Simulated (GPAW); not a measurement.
HoTe in GPAW: convergence with convergence criteria

Input of the first run (convergence criteria density=0.001 energy=0.01 eigenstates=0.0001); the others differ in this setting and in those tied to it:

run.py

```python
from ase import Atoms
from ase.dft.bandgap import bandgap
from ase.io import write
from ase.units import GPa
from gpaw import GPAW, PW

atoms = Atoms(['Ho', 'Te'],
              cell=[[0.0, 3.045, 3.045],
                    [3.045, 0.0, 3.045],
                    [3.045, 3.045, 0.0]],
              scaled_positions=[[0.0, 0.0, 0.0],
                                [0.5, 0.5, 0.5]],
              pbc=True)
atoms.set_initial_magnetic_moments([4.0, 0.0])

calc = GPAW(mode=PW(800),
            xc='PBE',
            kpts={'size': (6, 6, 6), 'gamma': True},
            occupations={'name': 'fermi-dirac', 'width': 0.05},
            nbands=27,
            convergence={'density': 0.001, 'energy': 0.01, 'eigenstates': 0.0001},
            maxiter=100,
            txt='gpaw.txt')
atoms.calc = calc
energy = atoms.get_potential_energy()
forces = atoms.get_forces()
stress = atoms.get_stress()
calc.write('gs.gpw')
write('result.traj', atoms)
print(f'Energy: {energy:.6f} eV')
print('Forces (eV/A):')
print(forces.round(4))
print('Stress (GPa):', (stress / GPa).round(3))
print('Moments:', calc.get_magnetic_moments().round(3))
print('Fermi level:', round(calc.get_fermi_level(), 4), 'eV')
print(f'Gap: {bandgap(calc)[0]:.4f} eV, direct: {bandgap(calc, direct=True)[0]:.4f} eV')
```

Potentials or basis: GPAW PAW data sets (gpaw-data 1.2.1), pw.

Command:

```bash
$ OMP_NUM_THREADS=1 python run.py
```

Hardware: 1 thread of Arm Neoverse V1, with other jobs on the host.

| convergence criteria | energy less the tightest run, at zero smearing (meV/atom) | pressure (GPa) | SCF cycles | CPU time (s) | peak memory (GiB) |
| --- | --- | --- | --- | --- | --- |
| density=0.001 energy=0.01 eigenstates=0.0001 | 0.00 | 4.69 | 13 | 75 | 0.26 |
| default | 0.01 | 4.74 | 16 | 100 | 0.26 |
| density=1e-05 energy=1e-05 | 0.00 | 4.74 | 18 | 110 | 0.26 |
| density=1e-05 forces=0.0001 | 0.00 | 4.74 | 19 | 110 | 0.26 |
| density=1e-06 energy=1e-06 eigenstates=1e-10 | 0.00 | 4.74 | 21 | 130 | 0.26 |

Against the tightest run, the energy stays within 1 meV/atom from density=0.001 energy=0.01 eigenstates=0.0001 on; the pressure stays within 0.1 GPa from density=0.001 energy=0.01 eigenstates=0.0001 on. The tightest run that finished is the yardstick and may itself not be fully converged.

Caveat, for the tightest run too: one-centre terms of the f shell are cut off; the magnetic or orbital state may not be the lowest; spin-orbit coupling is left out, which moves the levels of the heavy elements; without U or exact exchange the f levels are misplaced, which can close gaps and shift moments and volumes. The state reached can hang on the start; a lower one may exist.
